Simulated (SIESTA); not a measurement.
The system is GaP.

```
Ga P
1.0
     3.84172    0.00000    0.00000
    -1.92086    3.32703    0.00000
     0.00000    0.00000    6.33293
Ga P
2 2
Direct
  0.33333 0.66667 0.00005
  0.66667 0.33333 0.50005
  0.33333 0.66667 0.37395
  0.66667 0.33333 0.87395
```

Measurements of this composition are mostly on another form, of space group No. 216.

| Item | Value |
| --- | --- |
| Program | SIESTA 5.4.2 |
| Task | relaxation of cell and atoms |
| Functional | PBE |
| Potentials or basis | PseudoDojo 0.4 standard (PBE files) |
| Basis | DZ (energy shift 0.002 Ry; radii capped at 9.5 bohr) |
| Grid cutoff | 800 Ry |
| Energy shift | 0.002 Ry |
| k mesh | 8 × 8 × 4 |
| Occupations | fermi-dirac, width 0.05 eV |
| Spin | no spin polarisation |

At the start: pressure 6.2 GPa; volume 20.24 Å³/atom.

**Question.** How do energy, volume and symmetry change on relaxing?

**Answer.** Over 8 steps the energy falls by 27.4 meV/atom and the volume is 21.75 Å³/atom (+7.5 %); space group P6_3mc (No. 186, to 0.05 Å).

The path:
```tsv
step	energy change (eV)	largest force (eV/Å)	pressure (GPa)	volume (Å³)
1	0.0000	0.0428	6.16	80.94
2	-0.0796	0.0555	3.01	83.77
3	-0.1005	0.1894	-1.13	88.43
4	-0.1071	0.1517	0.06	86.94
5	0.1523	1.1543	-0.62	89.18
6	-0.1088	0.0700	-0.14	87.19
7	-0.1022	0.2280	-0.47	87.65
8	-0.1094	0.0050	0.02	86.99
```

Final structure:
```
Ga P
1.0
     3.93551   -0.00002    0.00000
    -1.96777    3.40824    0.00000
     0.00000    0.00000    6.48533
Ga P
2 2
Direct
  0.33333 0.66666 0.00027
  0.66666 0.33333 0.50027
  0.33333 0.66667 0.37374
  0.66667 0.33333 0.87374
```

Caveat: the basis has no polarisation orbitals; semicore shells carry a single zeta, which can move pressures by several GPa and volumes by a few percent; the basis of atomic orbitals isn't converged, which shifts pressures, moduli and gaps.

Cost: the PBE cell relaxation behind this (4 atoms in its input) took 5.4 min of wall time on one thread of Arm Neoverse V1. Command: `siesta < GaP.fdf > GaP.out 2>&1`. The host was shared, so the time is rough.
